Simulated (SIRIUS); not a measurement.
**Cu3N under changes of volume**

One of the cells (14.070 Å³/atom); the others are scaled copies at fixed shape and fractional positions:

```
CELL_PARAMETERS angstrom
3.83221 0.00000 0.00000
0.00000 3.83221 0.00000
0.00000 0.00000 3.83221
ATOMIC_POSITIONS crystal
Cu 0.00000 0.00000 0.50000
Cu 0.00000 0.50000 0.00000
Cu 0.50000 0.00000 0.00000
N 0.00000 0.00000 0.00000
```

* Program: SIRIUS 7.12.0
* Functional: PBE
* Potentials or basis: all-electron FP-LAPW
* Cutoff: 350 eV
* Basis: apw+lo standard
* k mesh: 7 × 7 × 7
* Occupations: fermi-dirac, width 0.05 eV
* Spin: no spin polarisation

| volume (Å³/atom) | energy over the lowest point (meV/atom) | gap on the mesh (eV) |
| --- | --- | --- |
| 12.966 | ? | ? |
| 13.242 | 16.36 | 0.91 |
| 13.518 | 6.29 | 0.94 |
| 14.070 | 0.00 | 1.00 |
| 14.346 | 2.82 | 1.03 |
| 14.622 | 9.07 | 1.06 |

Problem. What does the run at 12.966 Å³/atom give?

Solution. Energy over the lowest point 31.89 meV/atom; gap on the mesh 0.88 eV.

Worked out: A Birch-Murnaghan fit of order 3 (a polynomial in V^(-2/3)) to the other rows has its minimum at 14.00 Å³/atom with B0 = V·E''(V) = 116 GPa and B' = 4.6. It gives 31.78 meV/atom at 12.966 Å³/atom, against the run's 31.89. A straight line through the other rows of the gap, of slope 1.51 eV per unit of ln V, extrapolates to 0.88 eV, against the run's 0.88.

Energies are extrapolated to zero smearing.

Caveats: an odd mesh through Γ misses points on the zone boundary, where band edges often lie.

Time and hardware: 6 timed runs behind this (PBE equation of state; inputs of 4 atoms) took 2.8 to 3.4 min of wall time each (median 3.1 min), on 2 threads of Arm Neoverse V2. The hosts were shared with other jobs, which can slow a run.
